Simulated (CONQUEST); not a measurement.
Runs of CONQUEST 1.3 on PbF2 (Fluorocronite). The structure is cubic, space group Fm-3m (No. 225). The conventional cell has a = 5.927 Å, b = 5.927 Å, c = 5.927 Å, α = 90.00°, β = 90.00°, γ = 90.00°. Around Pb (site symmetry m-3m) lie 8 F at 2.57 Å. F (site symmetry -43m) is surrounded by 4 Pb at 2.57 Å. 

```csv
task,level,potentials or basis,cell,k mesh,smearing,optimiser,max steps of the ions,gap on the mesh (eV),pressure (GPa),largest force (eV/Å)
single point,PBE,"PseudoDojo NC PBE, DZP, grid cutoff 150 Ha","atoms moved at random, drawn with an rms of 0.05 Å",6 × 6 × 5,fermi-dirac 0.05 eV,-,-,4.37,2.9,0.31
single point,PW91,"PseudoDojo NC PBEsol, DZP, grid cutoff 100 Ha",as given,5 × 5 × 4,fermi-dirac 0.1 eV,-,-,(a),1.9,-
relaxation of the atoms,PBE,"PseudoDojo NC PBE, SZP, grid cutoff 150 Ha","atoms relaxed from: atoms moved at random, drawn with an rms of 0.15 Å",4 × 4 × 3,fermi-dirac 0.1 eV,cg,30,4.33,2.6,0.03
single point,PBE,"PseudoDojo NC PBE, DZP, grid cutoff 150 Ha",as given,6 × 6 × 5,fermi-dirac 0.05 eV,-,-,4.41,2.6,-
density of states,PBEsol,"PseudoDojo NC PBEsol, DZ, grid cutoff 100 Ha",volume scaled by 1.04,5 × 5 × 4,fermi-dirac 0.027 eV,-,-,4.16,-,-
```

Alike in all rows: no spin polarisation.

Fill in the values left out.

(a) 4.45.

Caveats: spin-orbit coupling is left out, which as a rule narrows the gap of such compounds by several tenths of an eV; an odd mesh through Γ misses points on the zone boundary, where band edges often lie; the basis of atomic orbitals isn't converged, which shifts pressures, moduli and gaps; the box holds several primitive cells, so bands are folded and the points are those of the box's own zone (some runs); the atomic basis is small (some runs); the potentials were made for another functional, which shifts forces and pressure (some runs); the run breaks the cell's symmetry a little (some runs).

A k mesh can miss the band edges, and the runs leave out spin-orbit coupling on Pb.

Time and hardware: 5 timed runs behind this took 12 s to 4.3 min of wall time each (median 49 s), on one thread of AMD EPYC 9R45 (Zen 5). For example: PW91 single point, 28 s; PBE single point (2 runs), 49 to 51 s each; PBE relaxation, 4.3 min. Launch command of the longest: `Conquest`. Each time covers all that its run computed. The hosts were shared with other jobs, which can slow a run.
